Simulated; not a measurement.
## Formation energy of LaNi4B

Level of theory: DFT, PBE, scalar-relativistic, collinear spin; plane waves to 420 eV with PAW datasets, 6×6×4 k-mesh, Gaussian smearing of 0.05 eV; PAW files: the program's generated set soft_2.

The chain of runs began from a cell as deposited in COD, expanded in volume. The relaxed cell keeps the space group but stands far from the database's in volume, proportions or bond lengths, so the results may not describe the measured structure. The database's entry of this formula in the relaxed cell's space group, P6/mmm, has axes of 5.232 × 5.232 × 7.036 Å and 13.90 Å³/atom (2005), the relaxed one 5.107 × 5.107 × 7.015 Å and 13.20.

It takes space group P6/mmm (No. 191, hexagonal). Conventional cell: a = 5.107 Å, b = 5.107 Å, c = 7.015 Å, α = 90.00°, β = 90.00°, γ = 120.00°. La (site symmetry 6/mmm) has 12 Ni at 2.93 Å and 6 B at 2.95 Å as nearest neighbours. La (site symmetry 6/mmm) is surrounded by 18 Ni at 2.95 to 3.29 Å. Ni (site symmetry 2mm) is surrounded by 2 B at 2.06 Å. Ni (site symmetry -6m2) is surrounded by 6 Ni at 2.54 Å. B (site symmetry -6m2) is surrounded by 6 Ni at 2.06 Å. (Shells end 15 % past the nearest neighbour.)

The elements were computed in their standard states with the same datasets, cutoff and functional. Total energies depend on the potentials used, so only differences within one code and one set of settings carry meaning.

Energy of the relaxed cell (12 atoms, smearing extrapolated to zero): -59534.778 eV. Elements, in eV/atom: La -6250.096, Ni -5839.721, B -155.914.

Task: What is the formation energy?

Result: [-59534.778 − (2 × -6250.096 + 8 × -5839.721 + 2 × -155.914)] / 12 = -0.42 eV/atom, or -40 kJ per mole of atoms.

The value is for 0 K, without zero-point energy. A negative value shows stability against the elements alone, not against other compounds or structures.

No spin–orbit coupling, a notable omission for heavy elements.

Time and hardware: the run behind this (12 atoms in its input, 2 SCF iterations) took 45 s of wall time on 4 threads of Intel Xeon 6975P-C (Granite Rapids), with a peak memory of 2.4 GiB. The command was `dft run input.yaml --threads 4 --pin off --max-ram 8192MiB --backend cpu --events-out ev --progress --plain --runs-dir out`. The host was shared, and the program was a development build.
